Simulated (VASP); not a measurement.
GaSe: single point with PBE

The system is GaSe.

```
Se Ga
1.0
     3.74200    0.00000    0.00000
    -1.87100    3.24067    0.00000
     0.00000    0.00000   15.91900
Se Ga
4 4
Direct
  0.66667 0.33333 0.40000
  0.33333 0.66667 0.90000
  0.66667 0.33333 0.10000
  0.33333 0.66667 0.60000
  0.66667 0.33333 0.82300
  0.33333 0.66667 0.32300
  0.66667 0.33333 0.67700
  0.33333 0.66667 0.17700
```

```json
{
 "Program": "VASP 6.6.1",
 "Task": "single point",
 "Functional": "PBE",
 "Potentials or basis": "VASP PAW PBE potentials, release 64 (Se, Ga_d)",
 "Cutoff": "520 eV",
 "k mesh": "8 × 8 × 2",
 "Occupations": "fermi-dirac, width 0.05 eV",
 "Spin": "no spin polarisation"
}
```

The pressure is 3.1 GPa. The largest force is 1.227 eV/Å and the band gap on the k mesh is 1.20 eV, direct.

Forces in eV/Å, atoms in the order of the input:
```
Se   0.000  0.000 -0.230
Se   0.000  0.000 -0.230
Se   0.000  0.000  0.230
Se   0.000  0.000  0.230
Ga   0.000  0.000  1.227
Ga   0.000  0.000  1.227
Ga   0.000  0.000 -1.227
Ga   0.000  0.000 -1.227
```

Stress tensor (GPa, compression positive):
```
2.17 0.00 0.00
0.00 2.17 0.00
0.00 0.00 5.01
```

Levels at points of the mesh, in eV from the valence-band top:
```tsv
k point	band 36	band 37	band 38	band 39	band 40	band 41
(0.00, 0.00, 0.00)	-0.91	-0.91	0.00	1.20	2.22	2.49
(0.50, 0.00, 0.00)	-2.13	-2.08	-1.92	1.25	1.30	1.92
(0.00, 0.00, 0.50)	-0.95	-0.87	-0.87	1.83	1.83	2.53
(0.50, 0.00, 0.50)	-2.20	-2.16	-2.16	1.52	1.52	1.73
```

Run time: 6.1 min on 1 thread of Intel(R) Xeon(R) Platinum 8375C CPU @ 2.90GHz (Ice Lake), with other jobs on the host, peak memory 0.38 GiB.

Caveat: this functional lacks dispersion, which binds the layers, so the pressure and a relaxed spacing across them are unreliable; forces of over 1 eV/Å show positions far from the minimum, so gaps and moduli don't describe the material at rest. PBE gaps usually lie below the measured ones, often by a third to a half.
